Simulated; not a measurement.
# ThNF: single point, PBE0-type hybrid with an exact-exchange fraction taken as 1/ε∞ (computed with an electronic-structure code, plane waves, PAW)

```
F N Th
1.0
     2.00735    1.15894    6.83346
    -2.00735    1.15894    6.83346
     0.00000   -2.31789    6.83346
F N Th
2 2 2
Direct
  0.13110 0.13110 0.13110
  0.86890 0.86890 0.86890
  0.62298 0.62298 0.62298
  0.37702 0.37702 0.37702
  0.73802 0.73802 0.73802
  0.26198 0.26198 0.26198
```

Launched as:

```bash
dft run input.yaml --threads 8 --pin off --max-ram 12288MiB --backend cpu --events-out ev --progress --plain --runs-dir out
```

Input file:

```yaml
crystal:
  lattice:
    - [2.0073478777, 1.1589428376, 6.8334633391]
    - [-2.0073478777, 1.1589428376, 6.8334633391]
    - [0.0, -2.3178856751, 6.8334633391]
  atoms:
    - { symbol: F, position: [0.1310966904, 0.1310966904, 0.1310966904] }
    - { symbol: F, position: [0.8689033096, 0.8689033096, 0.8689033096] }
    - { symbol: "N", position: [0.622982853, 0.622982853, 0.622982853] }
    - { symbol: "N", position: [0.377017147, 0.377017147, 0.377017147] }
    - { symbol: Th, position: [0.7380219455, 0.7380219455, 0.7380219455] }
    - { symbol: Th, position: [0.2619780545, 0.2619780545, 0.2619780545] }
  host: atoms
basis:
  ecutwfc: 420
  ecutrho_ratio: 4
kpoints:
  mp_grid: { grid: [4, 4, 4] }
hamiltonian:
  xc:
    exchange: pbe
    correlation: pbe
    exx: { coeff: inverse_dielectric }
scf:
  occupations: { method: gaussian, width: 0.05 }
  n_extra_bands: 15
output:
  forces: true
  stress: true
  eigenvalues: true
  populations: true
  hubbard: { sites: [{ species: Th, l: f }] }
  dos: { projected: true, de: 0.02 }
  write_density: true
  write_potential: true
  elf: true
  volumetric_format: npy
```

Output (shortened):

```
Th: projections on atomic orbitals take those of the free atom [Xe 4f14 5d10] 5f0 6s2 6p6 6d2 7s2, of charge +0.00 (hamiltonian.pseudopotentials.projection_atoms); the dataset's partial waves leave at most 9.8e-5 of an orbital's norm unspanned inside its sphere
scf.n_extra_bands = 15 over 24 filled bands (N_el = 48.0): the run solves 39 bands
the fraction of exact exchange is that of a crystal of F2N2Th2
Engine: dft, aarch64-unknown-linux-gnu
  a weight of exact exchange comes from the crystal, and the text's number only plans the run
Solving k-mesh 4×4×4 for the fraction of exact exchange
Crystal: 6 atoms, lattice volume = 95.384 Å³
Basis set: ecut = 420 eV, 1883 PW (Γ), FFT grids on a1−a2, a2, −a2+a3, exchange–correlation on 54×100×54 points (8 copies of the dense FFT grid, shifted against one another)
[…]
Free energy (F): -28861.698998 eV
Frozen-core exchange: fock
Harris-Foulkes:  -28861.698998 eV  (|F-HF|=8.55e-10)
Internal energy: -28861.698998 eV  (E = F + TS)
E sigma→0 (E₀):  -28861.698998 eV
Fermi energy:    12.919158 eV
--- Forces (eV/Å), atoms counted from 1 ---
  atom   1  F     -0.00000000     0.00000000     0.02148633
  atom   2  F     -0.00000000    -0.00000000    -0.02148633
  atom   3  N      0.00000000    -0.00000000    -0.02940765
  atom   4  N      0.00000000     0.00000000     0.02940765
  atom   5  Th     0.00000000    -0.00000000    -0.17727307
  atom   6  Th     0.00000000     0.00000000     0.17727307
--- Stress (GPa, compression-positive) ---
       -1.942837       0.000000       0.000000
        0.000000      -1.942837      -0.000000
        0.000000      -0.000000      -2.371461
  P = ⅓ Tr σ = -2.0857 GPa (-20.857 kbar)
--- Löwdin populations: 6 sites ---
  site symbol       q [e]
     0      F      7.4430
     1      F      7.4430
     2      N      5.6019
     3      N      5.6019
     4     Th     10.8932
     5     Th     10.8932
  spilling = 0.002578 (of n_electrons = 48.000000)
--- Occupation matrices: 2 shells (Löwdin-built; ε = 2.00e-2, provisional) ---
  Th4 f_5F: site group C3v (3m)
  Th4 f_5F -      Tr n = 0.3093  λ = 0.032 0.032 0.039 0.041 0.041 0.043 0.081  [6× xz2 0.17 E(0.67) | z3 0.67 A1(1.00)]
  Th5 f_5F: site group C3v (3m)
  Th5 f_5F -      Tr n = 0.3093  λ = 0.032 0.032 0.039 0.041 0.041 0.043 0.081  [6× xz2 0.17 E(0.67) | z3 0.67 A1(1.00)]
  Tr n, λ and their labels are of the run-group-symmetrised matrices; stabiliser: 24 of 24 elements of G0×{1,Θ} (closed), max defect 1.6e-16 at τ = 4.2e-3
```

In short: gap on the mesh 4.17 eV; pressure -2.1 GPa; exact-exchange fraction 0.192.

Time: 33 s on 8 threads of Arm Neoverse V1 (shared host), peak memory 1.9 GiB.

Caveats: its cell was relaxed in this study with PBE, without a dispersion term; spin–orbit coupling is left out; stress loosely converged; the structure was taken from the Materials Project database, whose cells are computed, and wasn't matched to a measured crystal.
